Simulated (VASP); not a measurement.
A run of VASP 6.6.1:

File INCAR:

```
PREC     = Accurate       # precision mode
ENCUT    = 500            # plane-wave cutoff, eV
EDIFF    = 1E-6           # SCF threshold, eV
ISMEAR   = 0              # smearing method
SIGMA    = 0.02           # smearing width, eV
LREAL    = F              # projectors in reciprocal space
LASPH    = T              # aspherical terms in the spheres
NELM     = 100            # most SCF steps
ALGO     = Normal         # electronic algorithm
ISIF     = 2              # what is computed and relaxed
LWAVE    = F              # write WAVECAR
LCHARG   = F              # write CHGCAR
GGA      = PE             # functional
NBANDS   = 25             # bands
```

KPOINTS

```
regular mesh
0
Gamma
  4 4 2
```

File POSCAR:

```
ScTe
1.0
    4.1220000000      0.0000000000      0.0000000000
   -2.0610000000      3.5697567144      0.0000000000
    0.0000000000      0.0000000000      6.7350000000
Te Sc
2 2
Direct
    0.6666666667      0.3333333333      0.7500000000
    0.3333333333      0.6666666667      0.2500000000
    0.0000000000      0.0000000000      0.5000000000
    0.0000000000      0.0000000000      0.0000000000
```

Potentials or basis: VASP PAW PBE potentials, release 64 (Te_GW, Sc_sv_GW).

Command:

```bash
$ cat potpaw_PBE.64/Te_GW/POTCAR potpaw_PBE.64/Sc_sv_GW/POTCAR > POTCAR
$ mpirun -np 1 vasp_std > vasp.out
```

Hardware: 1 thread of Intel(R) Xeon(R) Platinum 8259CL CPU @ 2.50GHz (Skylake/Cascade Lake), on a shared host.

Q: Estimate the wall time of this run.

A: Run time: 54 s on 1 thread of Intel(R) Xeon(R) Platinum 8259CL CPU @ 2.50GHz (Skylake/Cascade Lake) (shared host), peak memory 0.21 GiB. Counts: scf iterations 14, k points 8.
